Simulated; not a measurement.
A first try at a comparison of functionals at one structure of HgTe, space group I-4m2, using the program, Python API.

`run_xc.py`:
```python
'''Functional comparison for HgTe (totals differ with the potentials too).'''

import warnings

import dft as az

warnings.simplefilter('ignore', az.DeckWarning)

crystal = (
    az.Lattice.of([-3.045603, 3.045603, 1.55941], [3.045603, -3.045603, 1.55941], [3.045603, 3.045603, -1.55941])
    .atom('Hg', [0.25, 0.75, 0.5])
    .atom('Te', [0.0, 0.0, 0.0])
)

calc = (
    crystal.calculation()
    .occupations('Fixed')
    .kpoints(6, 6, 6, center='gamma')
    .scf(tolerance=1e-09)
    .pseudopotentials('paw')
    .forces()
    .stress()
)

rows = []
for value in ['blyp', 'lda', 'pbesol']:
    summary = calc.functional(value).run(threads=1).report
    rows.append((value, summary['free_energy_ev'] / len(summary['lattice']['sites']), summary['n_iterations'], sum(summary['stress_gpa'][i][i] for i in range(3)) / 3, max(abs(f) for row in summary['forces_ev_ang'] for f in row), summary['n_kpoints']))

print('  functional   F/atom (eV)    iterations       P (GPa)  max component (eV/A)      k-points')
for row in rows:
    print(f'{str(row[0]):>12s}  {row[1]:12.5f}  {row[2]:12d}  {row[3]:12.3f}  {row[4]:20.4f}  {row[5]:12d}')
```

Running `python run_xc.py` prints:
```text
RunWarning: iter 1: σ=0 fill of 18 bands saw a band overlap (occupied 12.7899 eV > unoccupied 9.0588 eV) — on an unconverged iterate often a transient of an unconverged empty band; one that stands at [...]
RunWarning: a fill by count may have filled part of one level: at k-index 15 the highest filled band, 10.289762 eV, and the lowest empty band, 10.289762 eV, stand 7.105e-15 eV apart, within the [...]
RunWarning: the bands overlap at the fill by count (18 filled at each k-point of a channel): the highest filled level, 12.853976 eV at k-index 3, stands 3.7666 eV over the lowest empty one, 9.087392 [...]
  functional   F/atom (eV)    iterations       P (GPa)  max component (eV/A)      k-points
        blyp  -10418.75803             8         5.985                0.0000            30
         lda  -10174.58827             7        -3.327                0.0000            30
      pbesol  -10284.56387             7        -1.751                0.0000            30
```
(Warnings from the package without file and line, shortened, repeats left out.)

The script ran to its end, but the result can't be trusted. Why?

The fault: fixed occupations, though the bands overlap at this level of theory. The change:

```diff
--- before
+++ after
@@ -16,3 +16,3 @@
     crystal.calculation()
-    .occupations('Fixed')
+    .occupations('fermi_dirac', width=0.1)
     .kpoints(6, 6, 6, center='gamma')
```

After the fix:

Running `python run_xc.py` prints:
```text
  functional   F/atom (eV)    iterations       P (GPa)  max component (eV/A)      k-points
        blyp  -10418.89512             9         4.679                0.0000            30
         lda  -10174.72842             8        -4.694                0.0000            30
      pbesol  -10284.70387             9        -3.153                0.0000            30
```

What to keep in mind:
- BLYP can be off by several per cent in the lattices of metals, and by several GPa in the pressure at a fixed cell.
- For a metal this k-point mesh is coarse: on a finer one energies can move by several to tens of meV an atom and pressures by half a GPa or more, differences at one mesh by less.
- The program warned that this SCF threshold is loose for forces or stresses.
- Forces vanish by symmetry here and test nothing.
- Pressure is positive in compression.
- Spin-orbit coupling, which matters for elements this heavy, is left out.
- The structure comes from a database of computed cells and needn't be a stable or known phase.
- Total energies of different functionals can't be compared; pressures, moments and gaps at this one structure can.
- The script silences the warnings on its input, which a real study should read.
- Finished in 10 s on 1 thread of Arm Neoverse V2 (shared host), peak memory 0.41 GiB.
